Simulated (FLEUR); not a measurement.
Crystal: BaBrF.

```
CELL_PARAMETERS angstrom
4.50800 0.00000 0.00000
0.00000 4.50800 0.00000
0.00000 0.00000 7.44100
ATOMIC_POSITIONS crystal
Ba 0.00000 0.50000 0.80890
Ba 0.50000 0.00000 0.19110
Br 0.00000 0.50000 0.35030
Br 0.50000 0.00000 0.64970
F 0.50000 0.50000 0.00000
F 0.00000 0.00000 0.00000
```

- Program: FLEUR MaX-R8.1 (later development tree)
- Task: single point
- Functional: PBEsol
- Potentials or basis: all-electron
- Basis: FLAPW
- Kmax: 4.1 1/bohr
- k mesh: 6 × 6 × 4
- Occupations: fermi-dirac, width 0.05 eV
- Spin: no spin polarisation
- Gmax: 12.7 1/bohr
- Muffin-tin radii: Ba 2.52, Br 2.66, F 2.05 bohr
- lmax: Ba 10, Br 10, F 8
- lnonsphr: Ba 10, Br 10, F 8
- Local orbitals a species: Ba 6, Br 5, F 3
- Max iterations: 60
- Mixing factor: 0.05
- Mixer: Anderson
- Mixer history: 15

On this cell: largest force 0.065 eV/Å; band gap on the k mesh 4.72 eV, direct.

The same run follows on a disturbed copy (atoms moved at random, drawn with an rms of 0.05 Å):

```xyz
6
Lattice="4.5080 0.0000 0.0000 0.0000 4.5080 0.0000 0.0000 0.0000 7.4410" Properties=species:S:1:pos:R:3 pbc="T T T"
Ba   -0.0267    2.2601    6.0021
Ba    2.2037    0.0220    1.4085
Br    0.0031    2.3052    2.6229
Br    2.2297   -0.0234    4.8173
F     2.1796    2.2513    0.0601
F     0.0248    0.0022   -0.0312
```

**Question.** What does the disturbed cell give?

**Answer.** The energy moves by +4.0 meV/atom; largest force 0.261 eV/Å; band gap on the k mesh 4.69 eV, direct.

Forces in eV/Å, atoms in the order of the input:
```
Ba  -0.013 -0.029  0.127
Ba   0.135 -0.034  0.037
Br  -0.091 -0.082 -0.019
Br   0.021  0.073  0.063
F    0.140  0.047 -0.216
F   -0.192  0.024  0.008
```

Caveats: spin-orbit coupling is left out, which moves the levels of the heavy elements.

A k mesh can miss the band edges.

Time and hardware: of two timed runs behind this (PBEsol single point; inputs of 6 atoms), the shorter needed 4.1 min of wall time and the longer 30 min, on 4 MPI ranks of Arm Neoverse V1. Launch command: `inpgen -f crystal.txt -profile fastHighL; mpirun -n 4 fleur_MPI -pe_per_kpt 1`. The hosts were shared with other jobs.
